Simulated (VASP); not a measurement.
# SnS2 (Berndtite-2T) (P-3m1) in VASP: further runs, part 2 of 3

VASP 6.6.1.

### Step 3. Born charges and dielectric tensor, LDA

INCAR reads:

```
SYSTEM = SnS2
  ALGO = Fast
  EDIFF = 1E-8
  ENCUT = 520
  GGA = CA
  IBRION = 8
  ISIF = 2
  ISMEAR = -1
  LASPH = .TRUE.
  LCHARG = .FALSE.
  LEPSILON = .TRUE.
  LREAL = .FALSE.
  LWAVE = .FALSE.
  NELM = 80
  PREC = Accurate
  SIGMA = 0.05
```

KPOINTS reads:

```
k-points
0
G
  8 8 5
  0 0 0
```

POSCAR reads:

```
SnS2
1.0
    3.6390000000      0.0000000000      0.0000000000
   -1.8195000000      3.1514664444      0.0000000000
    0.0000000000      0.0000000000      5.8680000000
Sn S
1 2
Direct
    0.0000000000      0.0000000000      0.0000000000
    0.6666666667      0.3333333333      0.7500000000
    0.3333333333      0.6666666667      0.2500000000
```

Potentials or basis: VASP PAW LDA potentials, release 64 (Sn_d, S).

Command:

```bash
cat potpaw_LDA.64/Sn_d/POTCAR potpaw_LDA.64/S/POTCAR > POTCAR
mpirun -np 1 vasp_std > vasp.out
```

OUTCAR:

```text
SYSTEM = SnS2
   EDIFF = 1E-8
   ENCUT = 520
   GGA = CA
   IBRION = 8
   ISIF = 2
   ISMEAR = -1
   LASPH = .TRUE.
   LEPSILON = .TRUE.
   LREAL = .FALSE.
   NELM = 80
   PREC = Accurate

 ion  position               nearest neighbor table
   1  0.000  0.000  0.000-   2 2.56   3 2.56   2 2.56   3 2.56   2 2.56   3 2.56
   2  0.667  0.333  0.750-   1 2.56   1 2.56   1 2.56
   3  0.333  0.667  0.250-   1 2.56   1 2.56   1 2.56

  LATTYP: Found a hexagonal cell.
 ALAT       =     3.6390000000
 C/A-ratio  =     1.6125309151

  Lattice vectors:

 A1 = (   3.6390000000,   0.0000000000,   0.0000000000)
 A2 = (  -1.8195000000,   3.1514664444,   0.0000000000)
 A3 = (   0.0000000000,   0.0000000000,   5.8680000000)

Analysis of symmetry for initial positions (statically):
=====================================================================
 Subroutine PRICEL returns:
 Original cell was already a primitive cell.

 Routine SETGRP: Setting up the symmetry group for a
 hexagonal supercell.

 Subroutine GETGRP returns: Found 12 space group operations
 (whereof 12 operations were pure point group operations)
 out of a pool of 24 trial point group operations.

The static configuration has the point symmetry D_3d.

Analysis of symmetry for dynamics (positions and initial velocities):
=====================================================================
 Subroutine PRICEL returns:
 Original cell was already a primitive cell.

 Routine SETGRP: Setting up the symmetry group for a
 hexagonal supercell.

 Subroutine GETGRP returns: Found 12 space group operations
 (whereof 12 operations were pure point group operations)
 out of a pool of 24 trial point group operations.

The dynamic configuration has the point symmetry D_3d.

 Subroutine INISYM returns: Found 12 space group operations
 (whereof 12 operations are pure point group operations),
 and found     1 'primitive' translations

----------------------------------------------------------------------------------------

                                     Primitive cell

  volume of cell :      67.2953

  direct lattice vectors                    reciprocal lattice vectors
     3.639000000  0.000000000  0.000000000     0.274800769  0.158656298  0.000000000
    -1.819500000  3.151466444  0.000000000     0.000000000  0.317312596  0.000000000
[... 704 lines left out ...]

 Free energy of the ion-electron system (eV)
  ---------------------------------------------------
  ---------------------------------------------------
  free energy    TOTEN  =        -0.12153312 eV

  energy without entropy =       -0.12153312

------------------------ aborting loop because EDIFF is reached ----------------------------------------

 INTERNAL STRAIN TENSOR  FOR ION    2  DIRECTION 3   (eV/Angst):
 -----------------------------------------------------------------------------
     6.73033  0.00000 -0.00000
     0.00000  6.73033  0.00000
     0.00000 -0.00000 15.42206

 MACROSCOPIC STATIC DIELECTRIC TENSOR (including local field effects in DFT)
 ------------------------------------------------------
           9.020619     0.000000     0.000000
           0.000000     9.020619     0.000000
           0.000000     0.000000     6.679004
 ------------------------------------------------------

 PIEZOELECTRIC TENSOR (including local field effects)  for field in x, y, z        (e  Angst)
          XX          YY          ZZ          XY          YZ          ZX
  --------------------------------------------------------------------------------
  x     0.00000     0.00000     0.00000     0.00000     0.00000     0.00000
  y     0.00000     0.00000     0.00000     0.00000     0.00000     0.00000
  z     0.00000     0.00000     0.00000     0.00000     0.00000     0.00000

 PIEZOELECTRIC TENSOR (including local field effects)  for field in x, y, z        (C/m^2)
          XX          YY          ZZ          XY          YZ          ZX
  --------------------------------------------------------------------------------
  x     0.00000     0.00000     0.00000     0.00000     0.00000     0.00000
  y     0.00000     0.00000     0.00000     0.00000     0.00000     0.00000
  z     0.00000     0.00000     0.00000     0.00000     0.00000     0.00000

 BORN EFFECTIVE CHARGES (including local field effects) (in |e|, cummulative output)
 ---------------------------------------------------------------------------------
 ion    1
    1     4.91581     0.00000     0.00000
    2     0.00000     4.91581    -0.00000
    3     0.00000     0.00000     1.88787
 ion    2
    1    -2.45790     0.00000     0.00000
    2     0.00000    -2.45790     0.00000
    3     0.00000     0.00000    -0.94394
 ion    3
    1    -2.45790     0.00000     0.00000
    2     0.00000    -2.45790     0.00000
    3    -0.00000     0.00000    -0.94394

 INTERNAL STRAIN TENSOR FOR ION    3 for displacements in x,y,z  (eV/Angst):
          X           Y           Z          XY          YZ          ZX
  --------------------------------------------------------------------------------
  x     0.00000     0.00000     0.00000     0.62884     0.00000    -6.65848
  y     0.62884    -0.62884     0.00000     0.00000    -5.34355     0.00000
  z    -6.73033    -6.73033   -15.42206     0.00000     0.00000     0.00000

 SECOND DERIVATIVES (NOT SYMMETRIZED)
 ------------------------------------
               1X          1Y          1Z          2X          2Y          2Z          3X          3Y          3Z
  1X    -6.428257    0.000000    0.000000    3.214129    0.000000    0.000000    3.214129    0.000000    0.000000
  1Y     0.000000   -6.428257    0.000000    0.000000    3.214129    0.000000    0.000000    3.214129    0.000000
  1Z     0.000000   -0.000000  -17.436984    0.000000    0.000000    8.718492    0.000000    0.000000    8.718492
  2X     3.190951    0.000000    0.000000   -4.082658    0.000000    0.000000    0.891706    0.000000    0.000000
  2Y     0.000000    3.190951    0.000000    0.000000   -4.082658    0.000000    0.000000    0.891706    0.000000
  2Z    -0.000000    0.000000    8.736044    0.000000    0.000000   -9.869233    0.000000    0.000000    1.133189
  3X     3.190951    0.000000    0.000000    0.891706    0.000000    0.000000   -4.082658    0.000000    0.000000
  3Y     0.000000    3.190951    0.000000    0.000000    0.891706    0.000000    0.000000   -4.082658    0.000000
  3Z    -0.000000    0.000000    8.736044    0.000000    0.000000    1.133189    0.000000    0.000000   -9.869233

 Eigenvectors and eigenvalues of the dynamical matrix
 ----------------------------------------------------

   1 f  =   10.123415 THz    63.607292 2PiTHz  337.680775 cm-1    41.867061 meV
             X         Y         Z           dx          dy          dz
      0.000000  0.000000  0.000000    -0.000000    0.000000   -0.591856
      1.819500  1.050489  4.401000    -0.000000    0.000000    0.569959
     -0.000000  2.100978  1.467000     0.000000   -0.000000    0.569959
[... 43 lines left out ...]
   9 f/i=    0.010594 THz     0.066562 2PiTHz    0.353365 cm-1     0.043812 meV
             X         Y         Z           dx          dy          dz
      0.000000  0.000000  0.000000    -0.800052   -0.086691    0.000000
      1.819500  1.050489  4.401000    -0.417320   -0.045219    0.000000
     -0.000000  2.100978  1.467000    -0.417320   -0.045219    0.000000

--------------------------------------------------------------------------------------------------------

 MACROSCOPIC STATIC DIELECTRIC TENSOR IONIC CONTRIBUTION
 ------------------------------------------------------
          10.132579     0.000000    -0.000000
           0.000000    10.132579    -0.000000
          -0.000000    -0.000000     0.549240
 ------------------------------------------------------

 ELASTIC MODULI CONTR FROM IONIC RELAXATION (kBar)
 Direction    XX          YY          ZZ          XY          YZ          ZX
 --------------------------------------------------------------------------------
 XX        -199.8234   -192.2528   -449.2067      0.0000     32.1653     -0.0000
 YY        -192.2528   -199.8234   -449.2067      0.0000    -32.1653     -0.0000
 ZZ        -449.2067   -449.2067  -1029.3237      0.0000      0.0000     -0.0000
 XY           0.0000      0.0000      0.0000     -3.7853     -0.0000     40.0805
 YZ          32.1653    -32.1653      0.0000     -0.0000   -273.3241      0.0000
 ZX          -0.0000     -0.0000     -0.0000     40.0805      0.0000   -424.3935
 --------------------------------------------------------------------------------

 PIEZOELECTRIC TENSOR IONIC CONTR  for field in x, y, z        (C/m^2)
          XX          YY          ZZ          XY          YZ          ZX
  --------------------------------------------------------------------------------
  x     0.00000    -0.00000     0.00000     0.00000    -0.00000    -0.00000
  y    -0.00000     0.00000    -0.00000    -0.00000     0.00000     0.00000
  z     0.00000     0.00000     0.00000     0.00000     0.00000    -0.00000
```

stdout:

```text
POSCAR found type information on POSCAR SnS
 POSCAR found :  2 types and       3 ions
 scaLAPACK will be used
 LDA part: xc-table for (Slater(with rela. corr.)+CA(PZ))
 , standard interpolation
 POSCAR, INCAR and KPOINTS ok, starting setup
 FFT: planning ... GRIDC
 FFT: planning ... GRID_SOFT
 FFT: planning ... GRID
[... 34 lines left out ...]
 first order change of Fermi-energy  -0.14851E-02
 force on displaced ion       1 direction 3 :  -0.000  -0.000 -17.437
 Born effective charge ion    1 direction 3 :  -0.000  -0.000   1.887
 Linear response progress:
 first order change of Fermi-energy  -0.74051E-05
 force on displaced ion       2 direction 1 :  -4.083  -0.000   0.000
 Born effective charge ion    2 direction 1 :  -2.476  -0.000  -0.000
 Linear response progress:
 first order change of Fermi-energy   0.41254E+00
 force on displaced ion       2 direction 3 :   0.000   0.000  -9.869
 Born effective charge ion    2 direction 3 :   0.000   0.000  -0.947
 Born effective charges drift removed
 Linear response finished
```

Run time: 19 min. Hardware: 1 thread of Intel Xeon Platinum 8488C (Sapphire Rapids), shared host; peak memory 0.51 GiB.

Results:

| Quantity | Value |
| --- | --- |
| Band gap on the k mesh | 1.31 eV, indirect (least direct gap 1.77 eV) |
| Electronic dielectric tensor (diagonal) | 9.02, 9.02, 6.68 |
| Born charges (mean of the diagonal) | Sn +3.91; S -1.95 e |
| Highest phonon frequency at Γ, LO-TO splitting left out | 338 cm⁻¹ |

Phonon frequencies in cm⁻¹ (negative: imaginary):
```tsv
q point	frequencies
(0.000, 0.000, 0.000)	0 0 0 204 204 205 205 305 338
```

Electronic dielectric tensor:
```
9.02 0.00 0.00
0.00 9.02 0.00
0.00 0.00 6.68
```

Born effective charge tensors (e):
atom 1, Sn
```
4.92 0.00 0.00
0.00 4.92 0.00
0.00 0.00 1.89
```
atom 2, S
```
-2.46  0.00  0.00
 0.00 -2.46  0.00
 0.00  0.00 -0.94
```
atom 3, S
```
-2.46  0.00  0.00
 0.00 -2.46  0.00
 0.00  0.00 -0.94
```

Caveat: spin-orbit coupling is left out, which moves the levels of the heavy elements; an odd mesh through Γ misses points on the zone boundary, where band edges often lie.

### Step 4. Born charges and dielectric tensor, PBE

INCAR reads:

```
SYSTEM = SnS2
PREC     = Accurate       ! precision mode
ENCUT    = 520            ! plane-wave cutoff, eV
EDIFF    = 1E-8           ! SCF threshold, eV
ISMEAR   = -1             ! smearing method
SIGMA    = 0.05           ! smearing width, eV
LREAL    = .FALSE.        ! projectors in reciprocal space
LASPH    = .TRUE.         ! aspherical terms in the spheres
NELM     = 60             ! most SCF steps
ALGO     = Normal         ! electronic algorithm
ISIF     = 2              ! what is computed and relaxed
LWAVE    = .FALSE.        ! write WAVECAR
LCHARG   = .FALSE.        ! write CHGCAR
GGA      = PE             ! functional
LEPSILON = .TRUE.         ! dielectric tensor by DFPT
IBRION   = 8              ! ionic algorithm
```

KPOINTS reads:

```
Automatic mesh
0
G
  8 8 5
  0 0 0
```

POSCAR is that of step 3.

Potentials or basis: VASP PAW PBE potentials, release 64 (Sn_d, S).

Command:

```bash
cat potpaw_PBE.64/Sn_d/POTCAR potpaw_PBE.64/S/POTCAR > POTCAR
mpirun -np 1 vasp_std > vasp.out
```

OUTCAR:

```text
SYSTEM = SnS2
   PREC = Accurate
   ENCUT = 520
   EDIFF = 1E-8
   ISMEAR = -1
   LREAL = .FALSE.
   LASPH = .TRUE.
   NELM = 60
   ISIF = 2
   GGA = PE
   LEPSILON = .TRUE.
   IBRION = 8

 ion  position               nearest neighbor table
   1  0.000  0.000  0.000-   2 2.56   3 2.56   2 2.56   3 2.56   2 2.56   3 2.56
   2  0.667  0.333  0.750-   1 2.56   1 2.56   1 2.56
   3  0.333  0.667  0.250-   1 2.56   1 2.56   1 2.56

  LATTYP: Found a hexagonal cell.
 ALAT       =     3.6390000000
 C/A-ratio  =     1.6125309151

[... 875 lines left out ...]
             X         Y         Z           dx          dy          dz
      0.000000  0.000000  0.000000    -0.063384   -0.802303   -0.000000
      1.819500  1.050489  4.401000    -0.033054   -0.418394   -0.000000
     -0.000000  2.100978  1.467000    -0.033054   -0.418394   -0.000000

--------------------------------------------------------------------------------------------------------

 MACROSCOPIC STATIC DIELECTRIC TENSOR IONIC CONTRIBUTION
 ------------------------------------------------------
           9.397577     0.000000     0.000000
           0.000000     9.397577     0.000000
           0.000000     0.000000     0.525786
 ------------------------------------------------------

 ELASTIC MODULI CONTR FROM IONIC RELAXATION (kBar)
 Direction    XX          YY          ZZ          XY          YZ          ZX
 --------------------------------------------------------------------------------
 XX        -219.5279   -204.4215   -443.9370      0.0000     46.9590     -0.0000
 YY        -204.4215   -219.5279   -443.9370      0.0000    -46.9590     -0.0000
 ZZ        -443.9370   -443.9370   -929.7340      0.0000     -0.0000     -0.0000
 XY           0.0000      0.0000      0.0000     -7.5532      0.0000     57.8130
 YZ          46.9590    -46.9590     -0.0000      0.0000   -291.9475     -0.0000
 ZX          -0.0000     -0.0000     -0.0000     57.8130     -0.0000   -442.5057
 --------------------------------------------------------------------------------

 PIEZOELECTRIC TENSOR IONIC CONTR  for field in x, y, z        (C/m^2)
          XX          YY          ZZ          XY          YZ          ZX
  --------------------------------------------------------------------------------
  x    -0.00000    -0.00000    -0.00000     0.00000    -0.00000    -0.00000
  y    -0.00000     0.00000     0.00000    -0.00000     0.00000     0.00000
  z     0.00000     0.00000     0.00000    -0.00000     0.00000     0.00000
```

OSZICAR:

```text
N       E                     dE             d eps       ncg     rms          rms(c)
DAV:   1     0.203149215441E+03    0.20315E+03   -0.12724E+04  1368   0.183E+03
DAV:   2     0.864487567419E+01   -0.19450E+03   -0.19112E+03  1488   0.410E+02
DAV:   3    -0.129022107186E+02   -0.21547E+02   -0.20780E+02  1689   0.124E+02
DAV:   4    -0.136273386740E+02   -0.72513E+00   -0.72402E+00  1719   0.238E+01
[... 12 lines left out ...]
RMM:  14    -0.123301054955E+00   -0.18538E-08   -0.15774E-07  2818   0.184E-04    0.417E-07
RMM:  15    -0.123301053969E+00    0.98605E-09   -0.23011E-07  2618   0.183E-04    0.321E-07
RMM:  16    -0.123301054097E+00   -0.12846E-09   -0.21778E-07  2437   0.182E-04    0.147E-07
RMM:  17    -0.123301053877E+00    0.22067E-09   -0.23226E-07  2362   0.182E-04    0.106E-07
RMM:  18    -0.123301053931E+00   -0.54737E-10   -0.18833E-07  2353   0.182E-04    0.561E-08
 Linear response finished
```

stdout:

```text
POSCAR found type information on POSCAR SnS
 POSCAR found :  2 types and       3 ions
 scaLAPACK will be used
 LDA part: xc-table for (Slater+PW92), standard interpolation
 POSCAR, INCAR and KPOINTS ok, starting setup
 FFT: planning ... GRIDC
 FFT: planning ... GRID_SOFT
 FFT: planning ... GRID
 WAVECAR not read
[... 32 lines left out ...]
 first order change of Fermi-energy   0.23013E-02
 force on displaced ion       1 direction 3 :   0.000  -0.000 -18.122
 Born effective charge ion    1 direction 3 :   0.000   0.000   1.882
 Linear response progress:
 first order change of Fermi-energy  -0.67550E-06
 force on displaced ion       2 direction 1 :  -4.348  -0.000   0.000
 Born effective charge ion    2 direction 1 :  -2.470  -0.000  -0.000
 Linear response progress:
 first order change of Fermi-energy   0.42326E+00
 force on displaced ion       2 direction 3 :   0.000   0.000 -10.436
 Born effective charge ion    2 direction 3 :   0.000   0.000  -0.944
 Born effective charges drift removed
 Linear response finished
```

Wall time 12 min (1 thread of Intel Xeon Platinum 8488C (Sapphire Rapids), shared host); peak memory 0.53 GiB.

Results:

```
Band gap on the k mesh                                  : 1.48 eV, indirect (least direct gap 1.95 eV)
Electronic dielectric tensor (diagonal)                 : 8.46, 8.46, 6.12
Born charges (mean of the diagonal)                     : Sn +3.90; S -1.95 e
Highest phonon frequency at Γ, LO-TO splitting left out : 344 cm⁻¹
```

Levels at points of the mesh, in eV from the valence-band top:
| k point | band 11 | band 12 | band 13 | band 14 | band 15 | band 16 |
| --- | --- | --- | --- | --- | --- | --- |
| (0.00, 0.00, 0.00) | -0.36 | -0.36 | 0.00 | 2.01 | 3.67 | 5.46 |
| (0.50, 0.00, 0.00) | -2.56 | -1.04 | -0.29 | 1.74 | 4.50 | 5.95 |

Phonon frequencies in cm⁻¹ (negative: imaginary):
| q point | frequencies |
| --- | --- |
| (0.000, 0.000, 0.000) | 0 0 0 211 211 212 212 316 344 |

Electronic dielectric tensor:
```
8.46 0.00 0.00
0.00 8.46 0.00
0.00 0.00 6.12
```

Born effective charge tensors (e):
atom 1, Sn
```
4.91 0.00 0.00
0.00 4.91 0.00
0.00 0.00 1.88
```
atom 2, S
```
-2.46  0.00  0.00
 0.00 -2.46  0.00
 0.00  0.00 -0.94
```
atom 3, S
```
-2.46  0.00  0.00
 0.00 -2.46  0.00
 0.00  0.00 -0.94
```

Caveat: spin-orbit coupling is left out, which moves the levels of the heavy elements; an odd mesh through Γ misses points on the zone boundary, where band edges often lie.

[end of part 2 of 3]
